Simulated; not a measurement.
# Co: LDA, GGA and meta-GGA on one cell, part 2 of 2

Aim: hold the geometry of Co and change the functional (LDA, PBEsol, r²SCAN), with LAPW and PAW, to see how pressure and electronic structure move.

Several functionals; a Materials Project cell. The steps go on from the part before.

**6. r²SCAN, LAPW**

File input.yaml:

```yaml
crystal:
  lattice:
    - [0.0, 1.7566572351, 1.7566572351]
    - [1.7566572351, 0.0, 1.7566572351]
    - [1.7566572351, 1.7566572351, 0.0]
  atoms:
    - { symbol: Co, position: [0.0, 0.0, 0.0], spin: 2.0 }
magnetization:
  spin_polarized: true
kpoints:
  mp_grid: { grid: [18, 18, 18] }
  band_path:
    path:
      - [0.0, 0.0, 0.0]
      - [0.5, 0.0, 0.5]
      - [0.625, 0.25, 0.625]
      - [0.375, 0.375, 0.75]
      - [0.0, 0.0, 0.0]
      - [0.5, 0.5, 0.5]
      - [0.5, 0.25, 0.75]
      - [0.5, 0.0, 0.5]
    npoints: 5
scf:
  occupations: { method: fermi_dirac, width: 0.05 }
hamiltonian:
  xc: r2scan
  pseudopotentials: { kind: all_electron, lapw: { basis_error: 0.001 } }
output:
  forces: true
  stress: true
  eigenvalues: true
```

Launch:

```sh
$ dft run input.yaml --threads 1 --pin off --max-ram 3072MiB --backend cpu --events-out ev --progress --plain --runs-dir out
```

The log of the run, cut to the lines that bear on the results:

```text
LAPW: plane waves up to 9.015 Å⁻¹, error target 1.0e-3 eV per atom; small_component_spin mean_spin; Co in spheres of 1.242 Å, 17 of its electrons in bands, Dirac shells []
[...]
Pseudopotentials: kind: all_electron
Pseudopotential: Co, LAPW, valence charge 17, Koelling and Harmon's equation, gaussian nucleus
Functional definition: r2SCAN
[...]
Crystal: 1 atoms, lattice volume = 10.842 Å³
Basis set: ecut = 309.64296810678417 eV, 137 PW (Γ), exchange–correlation at level 3
Bands: 14, of which v1, the nominal top of the filled ones, is band 9 counted from 1 (8 counted from 0)
Symmetry: 48 space group operations
Space group: Fm-3m (ITA 225), of the structure as read, at distance tolerance 2.2e-5 Å
Magnetic group: BNS 225.116 (UNI 1618), of the structure as read, at distance tolerance 2.2e-5 Å
k-points: 195 of 5832
[...]
Starting moments: Σ|m| = 2 μB on 1 of 1 site
[...]
SCF converged after 16 iterations
Magnetization: 1.8316 μB (9.4158 up, 7.5842 down)
Absolute magnetization: 2.0705 μB (∫|ρ↑−ρ↓|)
Spin contamination: 0.0552 ħ² per cell (⟨S²⟩ above its minimum at these occupations)
Per-site moments (μB) at R_I (Å): [(1.9085876931229748, 1.2421442246502243)]
Free energy (F): -37924.112973 eV
[...]
E sigma→0 (E₀):  -37924.110186 eV
Entropy (-TS):   -0.005574 eV (-5.574 meV/atom)
Fermi energy:    19.432666 eV
[...]
--- Forces (eV/Å), atoms counted from 1 ---
  atom   1  Co    -0.00000000     0.00000000    -0.00000000
[...]
--- Stress (GPa, compression-positive) ---
        0.267833      -0.000000      -0.000000
       -0.000000       0.267833      -0.000000
       -0.000000      -0.000000       0.267833
  P = ⅓ Tr σ = 0.2678 GPa (2.678 kbar)
--- Band table (eV; the first three rows and the last of 390) ---
  k-point 0 ↑: bands = ["-81.1741", "-42.8221", "-42.8221", "-42.8221", "9.6243", "15.9282", "15.9282", "15.9282", "16.5277", "16.5277", "42.6864", "47.2789", "47.2789", "47.2789"]
[...]
```

It took 79 s on 1 thread of Arm Neoverse V1, shared host.

Read from it: pressure 0.27 GPa; no gap; spin moments Co 1.91 μB.

**7. r²SCAN, PAW**

Edit input.yaml of step 6 so:

```diff
@@ -26,3 +26,3 @@
   xc: r2scan
-  pseudopotentials: { kind: all_electron, lapw: { basis_error: 0.001 } }
+  pseudopotentials: { kind: paw }
 output:
@@ -31 +31,2 @@
   eigenvalues: true
+  efg: { contact_densities: true }
```

Launch:

```sh
$ dft run input.yaml --threads 1 --pin off --max-ram 3072MiB --backend cpu --events-out ev --progress --plain --runs-dir out
```

The log of the run:

```text
Engine: dft
Pseudopotentials: kind: paw
Pseudopotential: Co, paw, valence charge 17, recommended cutoff 500 eV (meta_gga)
Functional definition: r2SCAN
  parameter k0 = 0.174
  parameter k1 = 0.065
  parameter a1 = 4.9479
  exchange = r2scan_x(k0 = k0, k1 = k1, a1 = a1)
  correlation = r2scan_c
Crystal: 1 atoms, lattice volume = 10.842 Å³
Basis set: ecut = 500 eV, 283 PW (Γ), exchange–correlation on 80×80×80 points (64 copies of the dense FFT grid, shifted against one another)
Bands: 14, of which v1, the nominal top of the filled ones, is band 9 counted from 1 (8 counted from 0)
Symmetry: 48 space group operations
Space group: Fm-3m (ITA 225), of the structure as read, at distance tolerance 2.2e-5 Å
Magnetic group: BNS 225.116 (UNI 1618), of the structure as read, at distance tolerance 2.2e-5 Å
k-points: 195 of 5832
Non-local potential: Co, projectors of the file, l = 0: 3, l = 1: 2, l = 2: 3, l = 3: 1
PAW form: soft (Blöchl's): semilocal exchange-correlation on the pseudo side does not see the compensation charge
PAW frozen core: Co, regenerated for the run's functional (the file was generated under x = pbe(κ = 0.804, μ = 0.2195149727645171), c = pbe(β = 0.06672455060314922))
PAW one-centre angular grid: Co, 590 points (default); XC on 160 Gauss nodes
Initial density: superposition of atomic densities (chi_scale 0.1, normalization cell)
Starting moments: Σ|m| = 2 μB on 1 of 1 site
Initial wavefunctions: pseudopotential atomic-orbital guess
Functional: x = r2scan, c = r2scan; τ floored in thin density (d = 2e-4 eV/Å³)
SCF iter   1: F=—  HF=-5131.111250 eV  |F-HF|=—  |Δ(HF+E_count)|=         —  Δρ=1.14e-1 (↑2.00e-2 ↓1.14e-1)  dr2=1.12e0  dr2_τ=9.01e-3  dr2_m=2.29e-1  M=1.933 μB ∫|m|=2.041 μB  β_m=1.00  ethr=3.10e-3  ⟨swp⟩=5.5  Hψ=27407  notcnv=0
Mixer restart at iter 1: flushing history
preconditioner: auto → none  [metal: Δε(μ)=0.006 eV  Ē_g=16.165 eV  σ=0.050 eV  W_gap=0.03  n_scr=0 (ndim 8)  ℏωp=33.8 eV  f_vac=0.000  D(μ)=0.92/eV (n_scr^D=14)]
SCF iter   2: F=—  HF=-5130.803871 eV  |F-HF|=—  |Δ(HF+E_count)|=   3.07e-1  Δρ=3.24e-2 (↑3.24e-2 ↓1.33e-2)  dr2=8.05e-2  dr2_τ=5.65e-3  dr2_m=1.36e-2  M=1.881 μB ∫|m|=2.104 μB  β_m=1.00  ethr=3.10e-3  ⟨swp⟩=3.1  Hψ=13396  notcnv=0  defer=218  κ⁻¹=1.0e0(r=1)
SCF iter   3: F=—  HF=-5131.098955 eV  |F-HF|=—  |Δ(HF+E_count)|=         —  Δρ=1.31e-2 (↑1.31e-2 ↓7.70e-3)  dr2=1.10e-2  dr2_τ=3.40e-4  dr2_m=3.24e-3  M=1.884 μB ∫|m|=2.137 μB  β_m=1.00  ethr=4.73e-4  ⟨swp⟩=2.7  Hψ=10272  notcnv=0  defer=218
Mixer restart at iter 3: flushing history
SCF iter   4: F=—  HF=-5131.280573 eV  |F-HF|=—  |Δ(HF+E_count)|=   1.82e-1  Δρ=8.77e-3 (↑6.47e-3 ↓8.77e-3)  dr2=8.80e-3  dr2_τ=2.36e-4  dr2_m=2.04e-4  M=1.871 μB ∫|m|=2.136 μB  β_m=1.00  ethr=6.46e-5  ⟨swp⟩=2.4  Hψ=11101  notcnv=0  defer=196  κ⁻¹=1.0e0(r=1)
SCF iter   5: F=—  HF=-5131.401084 eV  |F-HF|=—  |Δ(HF+E_count)|=   1.21e-1  Δρ=7.97e-3 (↑4.74e-3 ↓7.97e-3)  dr2=6.74e-3  dr2_τ=1.50e-4  dr2_m=2.98e-4  M=1.861 μB ∫|m|=2.129 μB  β_m=1.00  ethr=5.18e-5  ⟨swp⟩=2.3  Hψ=10507  notcnv=0  defer=195  κ⁻¹=5.0e-2(r=2)
SCF iter   6: F=—  HF=-5131.549153 eV  |F-HF|=—  |Δ(HF+E_count)|=   1.48e-1  Δρ=4.56e-3 (↑2.74e-3 ↓4.56e-3)  dr2=1.90e-3  dr2_τ=3.52e-5  dr2_m=1.16e-4  M=1.835 μB ∫|m|=2.096 μB  β_m=1.00  ethr=3.97e-5  ⟨swp⟩=2.9  Hψ=11767  notcnv=0  defer=199  κ⁻¹=6.9e-3(r=3)
SCF iter   7: F=—  HF=-5131.552960 eV  |F-HF|=—  |Δ(HF+E_count)|=   3.81e-3  Δρ=2.49e-3 (↑1.81e-3 ↓2.49e-3)  dr2=2.49e-4  dr2_τ=1.09e-5  dr2_m=1.97e-5  M=1.833 μB ∫|m|=2.085 μB  β_m=1.00  ethr=1.12e-5  ⟨swp⟩=2.2  Hψ=12128  notcnv=0  defer=204  κ⁻¹=1.8e-3(r=4)
SCF iter   8: F=—  HF=-5131.555161 eV  |F-HF|=—  |Δ(HF+E_count)|=   2.20e-3  Δρ=2.08e-3 (↑1.40e-3 ↓2.08e-3)  dr2=1.77e-4  dr2_τ=5.66e-6  dr2_m=2.01e-5  M=1.834 μB ∫|m|=2.084 μB  β_m=1.00  ethr=1.47e-6  ⟨swp⟩=2.2  Hψ=8921  notcnv=0  defer=208  κ⁻¹=1.1e-3(r=5)
SCF iter   9: F=—  HF=-5131.557732 eV  |F-HF|=—  |Δ(HF+E_count)|=   2.57e-3  Δρ=1.62e-3 (↑5.24e-4 ↓1.62e-3)  dr2=8.99e-5  dr2_τ=2.05e-6  dr2_m=4.26e-5  M=1.836 μB ∫|m|=2.082 μB  β_m=1.00  ethr=1.04e-6  ⟨swp⟩=2.0  Hψ=9545  notcnv=0  defer=209  κ⁻¹=4.8e-4(r=6)
SCF iter  10: F=—  HF=-5131.557952 eV  |F-HF|=—  |Δ(HF+E_count)|=   2.21e-4  Δρ=6.57e-4 (↑6.57e-4 ↓5.13e-4)  dr2=2.30e-5  dr2_τ=5.92e-7  dr2_m=2.36e-5  M=1.830 μB ∫|m|=2.070 μB  β_m=1.00  ethr=5.29e-7  ⟨swp⟩=2.1  Hψ=10629  notcnv=0  defer=207  κ⁻¹=3.4e-4(r=7)
SCF iter  11: F=—  HF=-5131.558683 eV  |F-HF|=—  |Δ(HF+E_count)|=   7.31e-4  Δρ=1.04e-4 (↑3.37e-5 ↓1.04e-4)  dr2=6.33e-7  dr2_τ=1.97e-8  dr2_m=3.07e-7  M=1.833 μB ∫|m|=2.073 μB  β_m=1.00  ethr=1.35e-7  ⟨swp⟩=2.0  Hψ=9149  notcnv=0  defer=206  κ⁻¹=8.5e-5(r=8)
SCF iter  12: F=—  HF=-5131.558746 eV  |F-HF|=—  |Δ(HF+E_count)|=   6.27e-5  Δρ=7.78e-5 (↑4.84e-5 ↓7.78e-5)  dr2=1.95e-7  dr2_τ=1.17e-8  dr2_m=3.48e-7  M=1.833 μB ∫|m|=2.074 μB  β_m=1.00  ethr=3.72e-9  ⟨swp⟩=2.1  Hψ=8893  notcnv=0  defer=206  κ⁻¹=2.7e-6(r=8)
SCF iter  13: F=—  HF=-5131.558767 eV  |F-HF|=—  |Δ(HF+E_count)|=   2.15e-5  Δρ=2.47e-5 (↑1.97e-5 ↓2.47e-5)  dr2=2.40e-8  dr2_τ=1.91e-9  dr2_m=3.96e-8  M=1.833 μB ∫|m|=2.074 μB  β_m=1.00  ethr=1.15e-9  ⟨swp⟩=2.1  Hψ=8923  notcnv=0  defer=206  κ⁻¹=1.5e-6(r=8)
SCF iter  14: F=—  HF=-5131.558774 eV  |F-HF|=—  |Δ(HF+E_count)|=   7.04e-6  Δρ=1.01e-5 (↑4.15e-6 ↓1.01e-5)  dr2=6.43e-9  dr2_τ=1.16e-10  dr2_m=3.28e-9  M=1.834 μB ∫|m|=2.074 μB  β_m=1.00  ethr=1.41e-10  ⟨swp⟩=3.0  Hψ=10000  notcnv=0  defer=206  κ⁻¹=2.2e-7(r=8)
SCF iter  15: F=—  HF=-5131.558775 eV  |F-HF|=—  |Δ(HF+E_count)|=   7.97e-7  Δρ=6.25e-6 (↑2.32e-6 ↓6.25e-6)  dr2=1.82e-9  dr2_τ=4.55e-11  dr2_m=1.20e-9  M=1.834 μB ∫|m|=2.074 μB  β_m=1.00  ethr=3.78e-11  ⟨swp⟩=2.2  Hψ=9005  notcnv=0  defer=206  κ⁻¹=2.4e-7(r=8)
SCF iter  16: F=-5131.558775 eV  HF=-5131.558775 eV  |F-HF|=6.81e-10  |Δ(HF+E_count)|=   1.54e-7  Δρ=1.08e-6 (↑1.04e-6 ↓1.08e-6)  dr2=2.32e-10  dr2_τ=1.17e-12  dr2_m=8.53e-12  M=1.834 μB ∫|m|=2.074 μB  ethr=1.07e-11  ⟨swp⟩=4.1  Hψ=20451  notcnv=0
SCF 1 converged in 16 iterations: F = -5131.558775 eV  dr2 = 2.32e-10
the search or the solves at the SCF's close seem to have found levels that the self-consistency loop had missed (the run counts 1). By its estimate they hold under 1e-12 electrons; where the run keeps them, the occupations were computed again with them
this state was not tested for a lower state beside it, because the mixer in use, unlike msr1, does not test its closes by its own steps (another_mixer; see scf.mixing.algorithm and scf.lower_state_search)
NSCF: frozen V_eff on 36 k-points
SCF converged after 16 iterations
Magnetization: 1.8339 μB (9.4169 up, 7.5831 down)
Absolute magnetization: 2.0751 μB (∫|ρ↑−ρ↓|, with the PAW one-centre terms)
Spin contamination: 0.0541 ħ² per cell (⟨S²⟩ above its minimum at these occupations)
Per-site moments (μB) at R_I (Å): [(1.941148614331121, 1.0247690006066876)]
Free energy (F): -5131.558775 eV
Harris-Foulkes:  -5131.558775 eV  (|F-HF|=6.81e-10)
Internal energy: -5131.553055 eV  (E = F + TS)
E sigma→0 (E₀):  -5131.555915 eV
Entropy (-TS):   -0.005720 eV (-5.720 meV/atom)
Fermi energy:    19.052448 eV
--- Per-component energies (eV) ---
  E_band       = -268.516880
  E_kinetic    = 453.774582
  E_local      = -2833.042733  (includes V_loc(G=0)·N_el)
  E_nonlocal   = 456.596132
  E_hartree    = 1188.431356
  E_xc         = -157.619555
  E_vxc        = -229.890086  (∫ρ·V_xc dr)
  E_paw        = -1524.028402  (= ΣΔE_a)
  E_vpaw       = -507.524597  (= ΣTr[D̂ρ^β])
  E_aug_tail   = 0.000036  (compensation charges beyond the density's cutoff)
  E_vtau       = 14.706033  (kinetic-family band-sum trace: ∫τ·v_τ [+ j·A + Jᵃ·Aᵃ] dr)
  E_ewald      = -2715.369264
  E_core_change = -0.295206  (= ΣΔE_core)
  E_smearing   = -0.005720  (= −TS)
  E_closure    = 0.000000  (closes the sum)
  Σ components = -5131.558775   (vs F -5131.558775, Δ=0.00e0)
--- Forces (eV/Å), atoms counted from 1 ---
  atom   1  Co    -0.00000000     0.00000000    -0.00000000
  max |Σ_I F_I| component: 1.56e-31 eV/Å
--- Stress (GPa, compression-positive) ---
       -0.236349       0.000000      -0.000000
       -0.000000      -0.236349       0.000000
       -0.000000      -0.000000      -0.236349
  P = ⅓ Tr σ = -0.2363 GPa (-2.363 kbar)
--- PAW observables at the nuclei: V_zz in 10²¹ V/m², potentials from the cell's mean, atoms counted from 1 ---
  atom   1  Co V_zz =    -0.000000   η = 0.0000   by run symmetry: forbidden
            electrostatic potential = -3393.077398 V   contact ρ = 114584.926152 e/Å³   contact ρ_s (e/Å³): all electrons -2.319710, valence +2.872409
--- Band table (eV; the first three rows and the last of 390) ---
  k-point 0 ↑: bands = ["-81.5903", "-43.2071", "-43.2071", "-43.2071", "9.2283", "15.5070", "15.5070", "15.5070", "16.1819", "16.1819", "42.2934", "46.7050", "46.7050", "46.7050"]
  k-point 1 ↑: bands = ["-81.5887", "-43.2169", "-43.2085", "-43.2085", "9.3558", "15.4725", "15.5370", "15.5370", "16.1700", "16.1700", "42.0068", "45.1706", "46.4563", "46.4563"]
  k-point 2 ↑: bands = ["-81.5842", "-43.2449", "-43.2124", "-43.2124", "9.7314", "15.3805", "15.6054", "15.6054", "16.1558", "16.1558", "40.4950", "43.7551", "45.9454", "45.9454"]
  k-point 194 ↓: bands = ["-78.3836", "-40.3644", "-40.3266", "-40.2399", "15.8547", "16.0906", "16.6839", "19.7813", "20.1316", "26.4845", "28.2129", "29.9541", "31.6197", "48.3423"]
```

Run time: 19 s. Hardware: 1 thread of Arm Neoverse V1, shared host.

This run gives: pressure -0.24 GPa; no gap; spin moments Co 1.94 μB.

**8. Comparison**

| run | pressure (GPa) | moment Co (μB) | SCF cycles, all passes | time |
| --- | --- | --- | --- | --- |
| LDA, LAPW | -17.16 | 1.64 | 7 | 29 s |
| LDA, PAW | -17.02 | 1.65 | 10 | 8.3 s |
| PBEsol, LAPW | -9.13 | 1.67 | 8 | 31 s |
| PBEsol, PAW | -9.06 | 1.69 | 10 | 8.5 s |
| r²SCAN, LAPW | 0.27 | 1.91 | 16 | 79 s |
| r²SCAN, PAW | -0.24 | 1.94 | 16 | 19 s |

**9. Summary of results**

What follows sums up all 2 parts.

```
               quantity       value
   pressure, LDA (LAPW)  -17.16 GPa
pressure, PBEsol (LAPW)   -9.13 GPa
pressure, r²SCAN (LAPW)    0.27 GPa
```

What this shows: At the same cell the pressure rises in the order LDA (-17.2 GPa) < PBEsol (-9.1 GPa) < r²SCAN (0.3 GPa) (LAPW): the lower it is, the smaller the cell that the functional wants. Over the pairs set side by side here (LDA, PBEsol, r²SCAN), PAW stays within 0.50 GPa of LAPW. The magnetic state is the one reached from the start moments in this cell; it needn't be the ground state.
